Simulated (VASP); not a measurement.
Nd:

```
Nd
1.0
     0.00000    2.60492    2.60492
     2.60492    0.00000    2.60492
     2.60492    2.60492    0.00000
Nd
1
Cartesian
  0.0000 0.0000 0.0000
```

This isn't the form of Nd at room conditions, which is double hcp.

| Item | Value |
| --- | --- |
| Program | VASP 6.6.1 |
| Task | single point |
| Functional | PBE |
| Potentials or basis | VASP PAW PBE potentials, release 64 (Nd) |
| Cutoff | 520 eV |
| k mesh | 9 × 9 × 9 |
| Occupations | fermi-dirac, width 0.05 eV |
| Spin | collinear spin, ferromagnetic start |
| Starting moments | [3.0] μB |

On this cell: pressure -0.2 GPa; net moment 4.18 μB per cell; site moments Nd +3.38 μB; band gap on the k mesh none (metal or under the smearing width).

The same run follows on a disturbed copy (cell strained at random at fixed volume):

```xyz
1
Lattice="-0.0240 2.6273 2.5435 2.5845 -0.0414 2.5608 2.5778 2.6378 -0.0346" Properties=species:S:1:pos:R:3 pbc="T T T"
Nd   -0.0282   -0.0291   -0.0191
```

Q: What changes?

A: The energy (extrapolated to zero smearing) moves by +2.5 meV/atom; pressure -0.2 GPa; net moment 4.18 μB per cell; site moments Nd +3.38 μB; band gap on the k mesh none (metal or under the smearing width).

Stress tensor (GPa, compression positive):
```
-0.13  0.25  0.14
 0.25 -0.49  0.43
 0.14  0.43 -0.01
```

Caveats: the magnetic or orbital state may not be the lowest; spin-orbit coupling is left out, which moves the levels of the heavy elements.

Cost: of two timed runs behind this (PBE single point), the shorter needed 72 s of wall time and the longer 12 min, on one MPI rank of Intel Xeon Platinum 8559C (Emerald Rapids). Launch command: `mpirun -np 1 vasp_std > vasp.out`. The hosts were shared, so the times are rough.
